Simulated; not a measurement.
Runs of the program on TlCl. Symmetry: Pm-3m, No. 221, cubic system. Conventional cell: a = 3.834 Å, b = 3.834 Å, c = 3.834 Å, α = 90.00°, β = 90.00°, γ = 90.00°. Tl (site symmetry m-3m) has 8 Cl at 3.32 Å as nearest neighbours. Cl (site symmetry m-3m) has 8 Tl at 3.32 Å as nearest neighbours.

```tsv
potentials or basis	k mesh	cutoff (eV)	basis error allowed	pressure (GPa)
all-electron LAPW, scalar-relativistic	7 × 7 × 7	145	0.001 eV/atom	-1.3
all-electron PAW datasets made for the crystal	7 × 7 × 7	240	-	-1.3
all-electron LAPW, scalar-relativistic	5 × 5 × 5	145	0.001 eV/atom	(a)
all-electron LAPW, non-relativistic	7 × 7 × 7	145	0.001 eV/atom	-0.1
all-electron LAPW, inner shells corrected to Dirac's equation	7 × 7 × 7	145	0.001 eV/atom	-1.3
```

Alike in all rows: task band structure; level PBEsol; no spin polarisation; cell as given; smearing fermi-dirac 0.05 eV.

Estimate the missing entries.

(a) -1.4.

Caveats: relativity is left out, which matters for the heavier elements (some runs).

The runs don't all hold the same shells in valence.

Timing: 5 timed runs behind this (PBEsol band structure; inputs of 2 atoms) took 3.6 to 5.4 s of wall time each (median 4.7 s), on one thread of Intel Xeon 6975P-C (Granite Rapids) or Intel Xeon Platinum 8488C (Sapphire Rapids). The hosts were shared, so the times are rough. The program was a development build.
